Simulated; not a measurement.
Debugging a projected density of states of Li, space group R-3m (the DFT code, driven from Python).

The script reads `POSCAR`:
```text
Li
1.0
   1.55050000    0.89518159    7.58830000
  -1.55050000    0.89518159    7.58830000
   0.00000000   -1.79036318    7.58830000
Li
3
Direct
   0.00000000    0.00000000    0.00000000
   0.22200000    0.22200000    0.22200000
   0.77800000    0.77800000    0.77800000
```

The cells in order, each with its output:

In [1]:
```python
import dft as az
from ase.io import read
import matplotlib.pyplot as plt
import numpy as np
```

In [2]:
```python
atoms = read("old_POSCAR", format="vasp")
cell = az.Crystal.from_ase(atoms)

len(cell.resolved().sites)
```
```text
Traceback (most recent call last):
  File "<cell 2>", line 1, in <module>
    atoms = read("old_POSCAR", format="vasp")
  ...
FileNotFoundError: [Errno 2] No such file or directory: 'old_POSCAR'
```

Find the fault and give the corrected session.

The fault: the structure file's name is wrong. Mended:

```diff
--- before
+++ after
@@
 # %%
-atoms = read("old_POSCAR", format="vasp")
+atoms = read("POSCAR", format="vasp")
 cell = az.Crystal.from_ase(atoms)
```

Run as a notebook:

(earlier cells as before)

```python
atoms = read("POSCAR", format="vasp")
cell = az.Crystal.from_ase(atoms)

len(cell.resolved().sites)
```

    3

```python
model = (
    cell.calculation()
    .functional("lda")
    .basis(550)
    .kpoints(8, 8, 8, center="gamma")
    .occupations("methfessel_paxton")
    .scf(extra_bands=12)
    .density_of_states(projected=True, energy_step=0.05)
)
done = model.run(threads=1, backend="cpu")
data = done.report
```

```python
{key: value for key, value in data.items() if isinstance(value, (int, float)) and "ev" in key}
```

    {'gap_by_band_count_ev': -4.548987157069781,
     'fermi_energy_ev': 0.7358634739467047,
     'harris_foulkes_ev': -604.8907760039295,
     'free_energy_ev': -604.890775984244,
     'internal_energy_ev': -604.8900024739931,
     'lagrangian_ev': -604.890775984244,
     'energy_sigma0_ev': -604.8905826066813,
     'lagrangian_sigma0_ev': -604.8905826066813,
     'lagrangian_above_aufbau_ev': -0.0007363479783681986,
     'entropy_ts_ev': 0.000773510250827433,
     'loop_fermi_energy_ev': 0.7358634739467047,
     'occupations_fermi_energy_ev': 0.7358634739667649}

```python
dos = done.density_of_states()
energy = np.asarray(dos.energies_ev) - dos.fermi_ev
curves = {}
for site in done.projected_density_of_states().sites:
    for shell in site.shells:
        weight = sum(np.sum(curve.g_bin_mean_per_ev, axis=0) for curve in shell.curves)
        name = f"{site.species} {shell.label}"
        curves[name] = curves.get(name, 0) + weight
```

```python
window = (energy > -10) & (energy < 6)
fig, ax = plt.subplots(figsize=(5.5, 3.5))
for name, g in curves.items():
    if g[window].max() > 0.05:
        ax.plot(energy[window], g[window], label=name, lw=1)
        print(f"{name:8s} peak {g[window].max():7.3f} states/eV at {energy[window][g[window].argmax()]:6.2f} eV")
ax.set(xlabel="E - E_F (eV)", ylabel="states/eV")
ax.legend(fontsize=7)
fig.tight_layout()
fig.savefig("pdos.png", dpi=100)
```

    Li 2S    peak   1.231 states/eV at  -0.18 eV

Total energies depend on the potentials; only differences at equal settings carry meaning. A total without «per atom» is that of the cell as typed. The mesh is modest for a metal, so energies can be off by several to tens of meV an atom and pressures by half a GPa or more; differences at equal mesh fare better. An absolute Fermi energy rests on an arbitrary zero of the periodic potential and has no direct meaning. A gap by band count of zero or less means overlapping bands, a metal, and at an odd count of electrons it is no gap at all. Peaks are the largest values inside the energy window taken; deeper bands lie outside it. This isn't the structure that Li takes at ambient conditions. Levels are Kohn-Sham eigenvalues on this mesh. Curves are summed over the cell's atoms. Only shells that the potentials hold have channels, so projections don't add up to the total, least of all where a shell is missing (p of most metals); heights and places of peaks move with the mesh. The density of states is complete only as far up as bands were computed. Processor time in the engine: 3.2 s on 1 thread of Intel(R) Xeon(R) Processor @ 2.30GHz (shared host), peak memory 0.73 GiB.
